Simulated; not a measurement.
**AlP (F-43m): relaxations under a series of pressures from a Python script**

The task is relaxations under a series of pressures, for AlP (F-43m).

The COD entry's cell or inner coordinates are ideal or old and differ from later refinements, so a difference from it is no clean test against experiment.

Program: an electronic-structure code through its Python package. Level of theory: DFT PBE, plane waves, PAW. These are calculated values, not measurements.

**Measured values to compare with.**

A printed reference work, textbook reports, for a bulk crystal of AlP at 298 K: lattice constant a 5.4635 ± 0.0004 Å.

How close the calculation comes is told below.

### Step 1. The structure

Symmetry: F-43m, No. 216, cubic system. The conventional cell has a = 5.451 Å, b = 5.451 Å, c = 5.451 Å, α = 90.00°, β = 90.00°, γ = 90.00°. Al (site symmetry -43m) is surrounded by 4 P at 2.36 Å. P (site symmetry -43m) is surrounded by 4 Al at 2.36 Å.

No structure file is read: the coordinates are typed or built in the script.

### Step 2. The script

The input, run_compress.py:

```python
# -*- coding: utf-8 -*-
'''Volume and enthalpy of AlP against pressure.'''

import dft as az
import numpy as np
import pandas as pd

def edges_and_angles(cell):
    cell = np.asarray(cell)
    a, b, c = np.linalg.norm(cell, axis=1)
    cosines = cell[1] @ cell[2] / (b * c), cell[0] @ cell[2] / (a * c), cell[0] @ cell[1] / (a * b)
    return (a, b, c, *np.degrees(np.arccos(cosines)))

xtal = (
    az.Lattice.of([0.0, 2.7255, 2.7255], [2.7255, 0.0, 2.7255], [2.7255, 2.7255, 0.0])
    .atom('Al', [0.0, 0.0, 0.0])
    .atom('P', [0.25, 0.25, 0.25])
)

setup = (
    xtal.calculation()
    .functional('pbe')
    .pseudopotentials('paw')
    .basis(450)
    .kpoints(6, 6, 6)  # sampling of the Brillouin zone
    .occupations('Fixed')
)

# H = F + PV, with 1 GPa A^3 = 1/160.21766 eV
rows = []
for pressure in [0, 5, 10, 20]:
    done = setup.relax(cell=True, pressure=pressure, force_tolerance=0.05, max_steps=40).run(threads=1)
    cell = done.lattice.cell_ang
    n_atoms = len(done.lattice.sites)
    volume = abs(np.linalg.det(cell)) / n_atoms
    enthalpy = done.report['free_energy_ev'] / n_atoms + pressure * volume / 160.21766
    rows.append((pressure, volume, enthalpy, *edges_and_angles(cell)))
    print(f'{pressure} GPa done: {volume:.4f} A^3/atom')

table = pd.DataFrame(rows, columns=['P_GPa', 'V_A3_atom', 'H_eV_atom', 'a', 'b', 'c', 'alpha', 'beta', 'gamma'])
print(table.round(4).to_string(index=False))
p, v = np.array([row[0] for row in rows], float), np.array([row[1] for row in rows])
print('mean bulk modulus between rows (GPa):', np.round(-np.diff(p) / np.diff(np.log(v)), 1))
```

### Step 3. The input behind the calls

The engine receives this input (first run):

```yaml
crystal:
  lattice:
    - [0.0, 2.7255, 2.7255]
    - [2.7255, 0.0, 2.7255]
    - [2.7255, 2.7255, 0.0]
  atoms:
    - { symbol: Al, position: [0.0, 0.0, 0.0] }
    - { symbol: P, position: [0.25, 0.25, 0.25] }
basis:
  ecutwfc: 450.0
kpoints:
  mp_grid:
    grid: [6, 6, 6]
hamiltonian:
  xc: pbe
  pseudopotentials:
    kind: paw
scf:
  occupations:
    method: fixed
relax:
  f_tol: 0.05
  max_steps: 40
  cell:
    p_target: 0.0
```

### Step 4. The run

Started as:

```
> python run_compress.py
```

The program printed:

```text
0 GPa done: 20.8832 A^3/atom
5 GPa done: 19.7919 A^3/atom
10 GPa done: 18.9315 A^3/atom
20 GPa done: 17.6175 A^3/atom
 P_GPa  V_A3_atom  H_eV_atom      a      b      c  alpha  beta  gamma
     0    20.8832  -647.2182 3.8945 3.8945 3.8945   60.0  60.0   60.0
     5    19.7919  -646.5841 3.8254 3.8254 3.8254   60.0  60.0   60.0
    10    18.9315  -645.9803 3.7692 3.7692 3.7692   60.0  60.0   60.0
    20    17.6175  -644.8420 3.6798 3.6798 3.6798   60.0  60.0   60.0
mean bulk modulus between rows (GPa): [ 93.2 112.5 139. ]
```

Wall time 11 s (1 thread of Arm Neoverse V1, shared host); peak memory 0.4 GiB.

### Step 5. The runs side by side

One row for each of the 4 runs:

```tsv
run	pressure asked (GPa)	energy from run 1 (meV/atom)	final volume (Å³/atom)	pressure (GPa)	gap on the mesh (eV)	SCF cycles in all	CPU time (s)
1	0	0.00	20.88	0.04	1.63	20	2.3
2	5	16.43	19.79	5.01	1.52	19	2.3
3	10	56.25	18.93	10.00	1.43	23	2.8
4	20	176.99	17.62	20.00	1.25	22	2.8
```

### Step 6. How the relaxation of run 1 went

Step by step:

```
step  E - E(step 1) (eV/cell)  largest force component (eV/Å)  pressure (GPa)  volume (Å³)
   1                   0.0000                          0.0000            2.78        40.49
   2                  -0.0101                          0.0000            0.70        41.44
   3                  -0.0108                          0.0000            0.03        41.77
   4                  -0.0109                          0.0000            0.04        41.77
```

Step 1 is the start. Step 4 repeats the geometry before it on a plane-wave basis chosen anew for that cell, so its energy need not be comparable with the rows above.

Lengths and angles in the start's conventional setting:

«Before» is this run's own start.

|  | before | after | change |
| --- | --- | --- | --- |
| a (Å) | 5.451 | 5.508 | +1.0 % |
| b (Å) | 5.451 | 5.508 | +1.0 % |
| c (Å) | 5.451 | 5.508 | +1.0 % |
| volume (Å³/atom) | 20.25 | 20.88 | +3.1 % |
| shortest distance (Å) | 2.360 | 2.385 | +1.0 % |
| space group (0.01 Å) | F-43m | F-43m | same |

The run keeps the 24 symmetry operations of the start, so it could not have lowered the symmetry.

### Step 7. The relaxation of run 4, step by step

Step by step:

| step | energy from step 1 (eV/cell) | largest force component (eV/Å) | pressure (GPa) | volume (Å³) |
| --- | --- | --- | --- | --- |
| 1 | 0.0000 | 0.0000 | 2.78 | 40.49 |
| 2 | 0.3801 | 0.0000 | 21.31 | 34.95 |
| 3 | 0.3363 | 0.0000 | 19.76 | 35.29 |
| 4 | 0.3429 | 0.0000 | 20.00 | 35.24 |
| 5 | 0.3431 | 0.0000 | 20.00 | 35.24 |

Step 1 is the start. Step 5 repeats the geometry before it on a plane-wave basis chosen anew for that cell, so its energy need not be comparable with the rows above.

Lengths and angles in the start's conventional setting:

«Before» is this run's own start.

|  | before | after | change |
| --- | --- | --- | --- |
| a (Å) | 5.451 | 5.204 | -4.5 % |
| b (Å) | 5.451 | 5.204 | -4.5 % |
| c (Å) | 5.451 | 5.204 | -4.5 % |
| volume (Å³/atom) | 20.25 | 17.62 | -13.0 % |
| shortest distance (Å) | 2.360 | 2.253 | -4.5 % |
| space group (0.01 Å) | F-43m | F-43m | same |

The run keeps the 24 symmetry operations of the start, so it could not have lowered the symmetry.

Under a set pressure the enthalpy E + pV is minimised, so E itself may rise.

### Step 8. Summary of results

| quantity | value |
| --- | --- |
| bulk modulus between neighbouring pressures | 93.2 to 139 GPa |
| runs compared | 4 |
| range of energy | 176.99 meV/atom |

**Reading.** The crystal stiffens as it is compressed. The volume falls from 20.88 Å³ an atom at 0 GPa to 17.62 at 20 GPa, by 15.6 %. Between 0 and 5 GPa, -V dP/dV is about 93 GPa, a mean over that step. A measured lattice constant a of AlP is 5.4635 Å (298 K; a printed reference work, textbook); the calculated 5.508 Å misses it by +0.8 %. That is the cell relaxed with PBE, without thermal expansion or zero-point motion. In run 1, the volume grew by 3.1 % over 2 moves, and the space group stayed F-43m. In run 4, over 3 moves the cell shrank by 13.0 % in volume under the 20 GPa asked, and the space group stayed F-43m. Caveats:
- At a fixed pressure a relaxation lowers the enthalpy F + PV, while F alone can rise.
- Edges and angles that the script prints are those of the cell as typed, here a primitive one.
- Of the deposited cell: the entry's cell lengths or inner coordinates differ somewhat from later room-temperature determinations.
- Symmetry holds the cell in this phase, so another phase that may be stable under pressure is not reached.
